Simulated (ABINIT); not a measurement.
A calculation with ABINIT 10.8.3 (patched build) of Nb3Au (ASE script, structure from a P1 CIF):

File run.py:

```python
import json, os
import numpy as np
from ase.units import GPa
from ase.calculators.abinit import Abinit, AbinitProfile
from ase.io import read

atoms = read('Nb3Au.cif')

profile = AbinitProfile(command='mpirun --bind-to none -np 4 abinit', pp_paths=[os.path.abspath('pseudos')])
params = dict(
    pps='pawxml', xc='PBE',
    ecut=544.2277,
    pawecutdg=1088.4554,
    pawxcdev=0,
    kptopt=1,
    ngkpt=[5, 5, 5],
    nshiftk=1,
    shiftk=[0.0, 0.0, 0.0],
    ixc=11,
    nband=60,
    occopt=3,
    tsmear=0.05,
    nstep=100,
    tolvrs=1e-09,
    prtwf=0,
    prtden=0,
)

atoms.calc = Abinit(profile=profile, directory='run', **params)
energy = atoms.get_potential_energy()
forces = atoms.get_forces()
stress = atoms.get_stress()
print(f'energy {energy:.6f} eV')
print('forces (eV/A)')
print(np.round(forces, 5))
print('stress (GPa, Voigt, tension positive)', np.round(stress / GPa, 4))
json.dump(dict(energy=energy, forces=forces.tolist(), stress=stress.tolist(), cell=atoms.cell.tolist(), frac=atoms.get_scaled_positions(wrap=False).tolist()), open('results.json', 'w'))
```

Nb3Au.cif

```cif
data_Nb3Au
_cell_length_a 5.21500000
_cell_length_b 5.21500000
_cell_length_c 5.21500000
_cell_angle_alpha 90.00000000
_cell_angle_beta 90.00000000
_cell_angle_gamma 90.00000000
_space_group_name_H-M_alt 'P1'
_space_group_name_Hall 'P 1'
_space_group_IT_number 1
loop_
_space_group_symop_operation_xyz
'x,y,z'
loop_
_atom_site_label
_atom_site_type_symbol
_atom_site_symmetry_multiplicity
_atom_site_Wyckoff_symbol
_atom_site_fract_x
_atom_site_fract_y
_atom_site_fract_z
_atom_site_occupancy
Au1 Au 1 a 0.5000000000 0.5000000000 0.5000000000 1
Au2 Au 1 a 0.0000000000 0.0000000000 0.0000000000 1
Nb1 Nb 1 a 0.0000000000 0.5000000000 0.2500000000 1
Nb2 Nb 1 a 0.0000000000 0.5000000000 0.7500000000 1
Nb3 Nb 1 a 0.5000000000 0.2500000000 0.0000000000 1
Nb4 Nb 1 a 0.7500000000 0.0000000000 0.5000000000 1
Nb5 Nb 1 a 0.5000000000 0.7500000000 0.0000000000 1
Nb6 Nb 1 a 0.2500000000 0.0000000000 0.5000000000 1
```

Potentials or basis: JTH PAW PBE v2.0.

Run with:

```sh
$ python run.py
```

**Question.** Write the same calculation in another form: native input, structure from a POSCAR.

**Answer.** As run:

The input run.abi:

```
# Pseudopotentials
pp_dirpath "./"
pseudos "Au.GGA_PBE-JTH.xml, Nb.GGA_PBE-JTH.xml"

# Structure
structure "poscar:POSCAR"
natom 8

# Plane-wave basis
ecut 20.0
pawecutdg 40.0
pawxcdev 0

# k points
kptopt 1
ngkpt 5 5 5
nshiftk 1
shiftk 0.0 0.0 0.0

# Exchange and correlation
ixc 11

# Bands and occupations
nband 60
occopt 3
tsmear 0.00183747

# SCF cycle
nstep 100
tolvrs 1.0e-9

# Output
iomode 3
prtwf 0
prtden 0
prteig 0
prtebands 0
```

The input POSCAR:

```
Nb3Au
1.0
    5.2150000000      0.0000000000      0.0000000000
    0.0000000000      5.2150000000      0.0000000000
    0.0000000000      0.0000000000      5.2150000000
Au Nb
2 6
Direct
    0.5000000000      0.5000000000      0.5000000000  Au
    0.0000000000      0.0000000000      0.0000000000  Au
    0.0000000000      0.5000000000      0.2500000000  Nb
    0.0000000000      0.5000000000      0.7500000000  Nb
    0.5000000000      0.2500000000      0.0000000000  Nb
    0.7500000000      0.0000000000      0.5000000000  Nb
    0.5000000000      0.7500000000      0.0000000000  Nb
    0.2500000000      0.0000000000      0.5000000000  Nb
```

Potentials or basis: JTH PAW PBE v2.0.

Run with:

```console
$ mpirun --bind-to none -np 4 abinit run.abi > log 2>&1
```

Both were run:

|  | ASE script, structure from a P1 CIF | native input, structure from a POSCAR |
| --- | --- | --- |
| Pressure | 2.3 GPa | 2.3 GPa |
| Band gap on the k mesh | none (metal or under the smearing width) | none (metal or under the smearing width) |
| Valence electrons inside the program's atomic spheres | Au 9.66; Nb 10.17 | Au 9.66; Nb 10.17 |

Keys that steer only the numerical path or the files written may differ.

Run times: two timed runs behind this (PBE single point; inputs of 8 atoms) needed 60 s of wall time each, on 4 MPI ranks of Arm Neoverse V2. The hosts were shared with other jobs.
